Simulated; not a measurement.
The system is EuMg2Sb2.

```
Eu Sb Mg
1.0
     4.69500    0.00000    0.00000
    -2.34750    4.06599    0.00000
     0.00000    0.00000    7.72400
Eu Sb Mg
1 2 2
Direct
  0.00000 0.00000 0.00000
  0.33333 0.66667 0.25290
  0.66667 0.33333 0.74710
  0.66667 0.33333 0.36920
  0.33333 0.66667 0.63080
```

Alike in all runs: program unnamed; functional PBE; potentials or basis built-in PAW; cutoff 420 eV (not typed: the program's choice for these potentials); k mesh 5 × 5 × 3; occupations fermi-dirac, width 0.05 eV; hubbard terms Eu f U = 4 eV.

The same cell was started in several ways:

| start | free energy over the lowest (meV/atom) | net moment (μB) | site or absolute moments (μB) | gap |
| --- | --- | --- | --- | --- |
| collinear spin, ferromagnetic start of up to 7 μB | 0.0 | 7.00 | Eu +6.93; Sb -0.02; Mg -0.01 | 0.51 eV |
| no spin polarisation | 1662.0 | - | - | none (metal or under the smearing width) |
| collinear spin, random start of up to 6.61 μB | 0.0 | -7.00 | Eu -6.93; Sb +0.02; Mg +0.01 | 0.51 eV |

Allowing spin polarisation gains 1662 meV/atom. A still lower state may exist.

Caveats: the magnetic or orbital state may not be the lowest; odd divisions of the mesh miss points on the zone boundary, where band edges often lie, so the gap on the mesh can be too wide (some runs); spin-orbit coupling is left out, which moves the levels of the heavy elements (some runs); a cell with one magnetic atom can't hold antiferromagnetic order, which such compounds often take (some runs); U without spin polarisation on a metal has little footing (some runs).

Run times: 3 timed runs behind this (PBE+U single point; inputs of 5 atoms) needed 20 to 32 s of wall time each, on 2 threads of AMD EPYC 7R43 (Zen 3). Launch command: `dft run input.yaml --threads 2 --pin off --max-ram 5632MiB --backend cpu --events-out ev --progress --plain --runs-dir out`. The hosts were shared, so the times are rough. The program was a development build.
